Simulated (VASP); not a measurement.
ThH2:

```
CELL_PARAMETERS angstrom
-2.05000 2.05000 2.51500
2.05000 -2.05000 2.51500
2.05000 2.05000 -2.51500
ATOMIC_POSITIONS crystal
Th 0.00000 0.00000 0.00000
H 0.25000 0.75000 0.50000
H 0.75000 0.25000 0.50000
```

* Program: VASP 6.6.1
* Task: relaxation of cell and atoms
* Functional: r2SCAN
* Potentials or basis: VASP PAW PBE potentials, release 64 (Th, H)
* Cutoff: 600 eV
* k mesh: 9 × 9 × 9
* Occupations: gaussian, width 0.05 eV
* Spin: no spin polarisation

At the start: pressure -3.4 GPa; volume 14.09 Å³/atom.

Question: How do energy, volume and symmetry change on relaxing?

Answer: Over 6 steps the energy falls by 5.8 meV/atom and the volume is 13.61 Å³/atom (-3.4 %); space group I4/mmm (No. 139, to 0.05 Å).

The path:
| step | energy change (eV) | largest force (eV/Å) | pressure (GPa) | volume (Å³) |
| --- | --- | --- | --- | --- |
| 1 | 0.0000 | 0.0000 | -3.36 | 42.28 |
| 2 | -0.0164 | 0.0000 | 0.69 | 40.49 |
| 3 | -0.0169 | 0.0000 | 0.05 | 40.76 |
| 4 | -0.0169 | 0.0000 | -0.03 | 40.79 |
| 5 | -0.0170 | 0.0000 | -0.04 | 40.80 |
| 6 | -0.0173 | 0.0000 | -0.05 | 40.83 |

Final structure:
```
CELL_PARAMETERS angstrom
-2.01867 2.01867 2.50485
2.01867 -2.01867 2.50485
2.01867 2.01867 -2.50485
ATOMIC_POSITIONS crystal
Th 0.00000 0.00000 0.00000
H 0.25000 0.75000 0.50000
H 0.75000 0.25000 0.50000
```

Caveat: the PAW data sets were made with another functional, which shifts forces and pressure a little.

Time and hardware: the r2SCAN cell relaxation behind this (3 atoms in its input) took 9.5 min of wall time on one MPI rank of Intel Xeon Platinum 8488C (Sapphire Rapids). The command was `mpirun -np 1 vasp_std > vasp.out`. The host was shared, so the time is rough.
